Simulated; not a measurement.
Crystal: Sn.

```
Sn
1.0
    -2.02919    2.02919    1.66076
     2.02919   -2.02919    1.66076
     2.02919    2.02919   -1.66076
Sn
1
Direct
  0.00000 0.00000 0.00000
```

This isn't the form of Sn at room conditions, which is tetragonal (white tin).

Base run:

- Program: an electronic-structure code
- Functional: LDA
- Potentials or basis: all-electron LAPW, scalar-relativistic
- Cutoff: 167 eV
- Density cutoff: 667 eV
- Basis error allowed: 0.001 eV/atom
- k mesh: 10 × 10 × 10
- Occupations: fermi-dirac, width 0.05 eV
- Spin: no spin polarisation

Its results: pressure -3.2 GPa.

**Question.** The run is repeated on the same cell with these changes: functional from LDA to r2SCAN. What comes out?

**Answer.** Pressure -0.5 GPa.

Not every run made on this cell is shown here.

Wall times: LDA band structure, 6.8 s; r2SCAN band structure, 10 s. They ran on one thread of AMD EPYC 7R43 (Zen 3). This isn't a like-for-like benchmark. The hosts were shared, so the times are rough. The program was a development build.
